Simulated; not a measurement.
The system is MnAu.

```xyz
2
Lattice="3.1887 0.0000 0.0000 0.0000 3.1887 0.0000 0.0000 0.0000 3.3099" Properties=species:S:1:pos:R:3 pbc="T T T"
Au    0.0000    0.0000    0.0000
Mn    1.5944    1.5944    1.6549
```

The cell comes from a database or a generator and needn't be the stable form of this composition.

Base run:

```yaml
Program: an electronic-structure code
Functional: PBE
Potentials_or_basis: built-in PAW
Cutoff: "420 eV (not typed: the program's choice for these potentials)"
k_mesh: 7 × 7 × 7
Occupations: fermi-dirac, width 0.05 eV
Spin: collinear spin, ferromagnetic start
Starting_moments: "[0.0, 6.0] μB"
Fixed_moment: 6 μB
```

Its results: pressure 16.4 GPa; site moments Au +0.59; Mn +4.68 μB.

**Question.** The run is repeated on the same cell with these changes: fixed moment from 6 μB to 2 μB; moments at the start from [0.0, 6.0] to [0.0, 2.0]. What comes out?

**Answer.** Pressure -13.6 GPa; site moments Au -0.07; Mn +2.15 μB.

Caveats: the total moment is fixed, so each spin has its own Fermi level; the thresholds are loose for stress.

Of two timed runs behind this (PBE single point; inputs of 2 atoms), the shorter took 2.9 s of wall time and the longer 17 s, on 2 threads of Arm Neoverse V2. The hosts were shared, and the program was a development build.
